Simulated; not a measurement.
**Zr under changes of volume**

One of the cells (23.719 Å³/atom); the others are scaled copies at fixed shape and fractional positions:

```
Zr
1.0
    -1.81000    1.81000    1.81000
     1.81000   -1.81000    1.81000
     1.81000    1.81000   -1.81000
Zr
1
Direct
  0.00000 0.00000 0.00000
```

This isn't the form of Zr at room conditions, which is hcp.

| Property | Result |
| --- | --- |
| Program | unnamed code |
| Functional | PBE0 |
| Potentials or basis | built-in PAW |
| Cutoff | 420 eV (not typed: the program's choice for these potentials) |
| k mesh | 6 × 6 × 6 |
| Occupations | fermi-dirac, width 0.05 eV |
| Spin | no spin polarisation |

```csv
volume (Å³/atom),energy over the lowest point (meV/atom),pressure (GPa)
22.296,0.00,0.7
22.770,1.13,-1.4
23.245,?,?
23.719,11.88,-3.5
24.193,24.94,-5.2
24.668,42.82,-6.7
25.142,65.12,-8.1
```

**Question.** What does the run at 23.245 Å³/atom give?

**Answer.** Energy over the lowest point 8.43 meV/atom; pressure -3.3 GPa.

The energies don't lie on one smooth curve, so no fit is given. The run at 23.245 Å³/atom lies farthest off, from a change of basis, grid or state.

Energies are extrapolated to zero smearing.

Caveats: all runs use coarse meshes; the PAW data sets come from PBE, with cores solved anew for the run's functional, which leaves a small shift of forces and pressure; the thresholds are loose for stress.

Time and hardware: 7 timed runs behind this (PBE0 single point) took 7.4 to 9.4 s of wall time each (median 7.6 s), on 2 threads of Arm Neoverse V2. Launch command: `dft run input.yaml --threads 2 --pin off --max-ram 5632MiB --backend cpu --events-out ev --progress --plain --runs-dir out`. The hosts were shared, so the times are rough. The program was a development build.
